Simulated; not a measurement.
Crystal: Ti2Co.

```
Co Ti
1.0
     0.00000    3.36500    3.36500
     3.36500    0.00000    3.36500
     3.36500    3.36500    0.00000
Co Ti
2 4
Direct
  0.75000 0.75000 0.75000
  0.50000 0.50000 0.50000
  0.12500 0.62500 0.12500
  0.12500 0.12500 0.62500
  0.62500 0.12500 0.12500
  0.12500 0.12500 0.12500
```

Base run:

```yaml
Program: an electronic-structure code
Functional: PBEsol
Potentials_or_basis: built-in PAW
Cutoff: "420 eV (not typed: the program's choice for these potentials)"
k_mesh: 6 × 6 × 6
Occupations: fermi-dirac, width 0.05 eV
Spin: collinear spin, ferromagnetic start
Starting_moments: "[2.0, 2.0, 1.0, 1.0, 1.0, 1.0] μB"
Fixed_moment: 8 μB
```

Its results: pressure 27.2 GPa; site moments Co +1.74; Ti +0.83 μB.

The run is repeated on the same cell with these changes: fixed moment from 8 μB to 16 μB; moments at the start from [2.0, 2.0, 1.0, 1.0, 1.0, 1.0] to [4.0, 4.0, 2.0, 2.0, 2.0, 2.0]. What comes out?

Pressure 57.3 GPa; site moments Co +2.63; Ti +1.77 μB.

Caveats: the total moment is fixed, so each spin has its own Fermi level; the PAW data sets come from PBE, with cores solved anew for the run's functional, which leaves a small shift of forces and pressure; the thresholds are loose for stress; the pressure on the cell as given is tens of GPa (some runs).

Cost: of two timed runs behind this (PBEsol single point; inputs of 6 atoms), the shorter needed 7 s of wall time and the longer 8.1 s, on 2 threads of Arm Neoverse V1. Launch command: `dft run input.yaml --threads 2 --pin off --max-ram 5632MiB --backend cpu --events-out ev --progress --plain --runs-dir out`. The hosts were shared with other jobs. The program was a development build.
